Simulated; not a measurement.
YVO4:

```xyz
12
Lattice="-3.5500 3.5500 3.1350 3.5500 -3.5500 3.1350 3.5500 3.5500 -3.1350" Properties=species:S:1:pos:R:3 pbc="T T T"
Y     0.0000    3.5500    1.5675
Y     0.0000    0.0000    0.0000
V     3.5500    0.0000    1.5675
V     0.0000    0.0000    3.1350
O     1.3490    0.0000    4.0755
O     3.5500    1.3490    2.5080
O     2.2010    3.5500    0.9405
O     3.5500   -1.3490    2.5080
O     4.8990    0.0000    0.6270
O     3.5500    2.2010   -0.9405
O     2.2010    0.0000    0.6270
O     0.0000    1.3490    2.1945
```

| Property | Result |
| --- | --- |
| Program | unnamed code |
| Task | single point |
| Functional | PBEsol |
| Potentials or basis | built-in PAW |
| Cutoff | 420 eV (not typed: the program's choice for these potentials) |
| k mesh | 6 × 6 × 6 |
| Occupations | fermi-dirac, width 0.05 eV |
| Spin | collinear spin, ferromagnetic start |
| Starting moments | [0.0, 0.0, 2.0, 2.0, 0.0, 0.0, 0.0, 0.0, 0.0, 0.0, 0.0, 0.0] μB |

On this cell: pressure 8.1 GPa; largest force 3.359 eV/Å; net moment 0.00 μB per cell; band gap on the k mesh 3.15 eV, direct.

The same run follows on a disturbed copy (atoms moved at random, drawn with an rms of 0.05 Å):

```
Y V O
1.0
    -3.55000    3.55000    3.13500
     3.55000   -3.55000    3.13500
     3.55000    3.55000   -3.13500
Y V O
2 2 8
Direct
  0.74836 0.25313 0.51042
  0.99655 0.99655 0.99906
  0.24112 0.74036 0.49695
  0.50407 0.50531 0.00445
  0.64572 0.83666 0.18102
  0.59039 0.90509 0.69225
  0.64854 0.46427 0.80582
  0.22570 0.90381 0.31561
  0.10393 0.79523 0.69239
  0.16052 0.34603 0.80850
  0.09981 0.41212 0.31710
  0.53982 0.35001 0.19089
```

What does the disturbed cell give?

The energy moves by +21.8 meV/atom; pressure 9.8 GPa; largest force 5.897 eV/Å; net moment 0.00 μB per cell; band gap on the k mesh 3.21 eV, direct.

Forces in eV/Å, atoms in the order of the input:
```
Y   -0.263 -0.058 -0.321
Y   -0.106 -0.045  0.197
V    1.679  1.146  3.046
V   -1.962 -0.423 -1.534
O    3.655  0.131  3.627
O   -0.133  1.579  2.028
O   -1.562  0.203  2.519
O   -0.041 -2.774  2.526
O    2.690 -0.104 -3.213
O    0.187 -1.802 -2.411
O   -4.262 -0.014 -4.075
O    0.116  2.162 -2.388
```

Stress tensor (GPa, compression positive):
```
12.80 -0.23  2.54
-0.23  4.95 -1.42
 2.54 -1.42 11.51
```

Caveats: the PAW data sets come from PBE, with cores solved anew for the run's functional, which leaves a small shift of forces and pressure; the starting moments weren't kept; forces of over 1 eV/Å show positions far from the minimum, so gaps and moduli don't describe the material at rest (some runs).

A k mesh can miss the band edges.

Timing: of two timed runs behind this (PBEsol single point; inputs of 12 atoms), the shorter took 17 s of wall time and the longer 2.4 min, on 4 threads of Arm Neoverse V1. Launch command: `dft run input.yaml --threads 4 --pin off --max-ram 11264MiB --backend cpu --events-out ev --progress --plain --runs-dir out`. The hosts were shared, and the program was a development build.
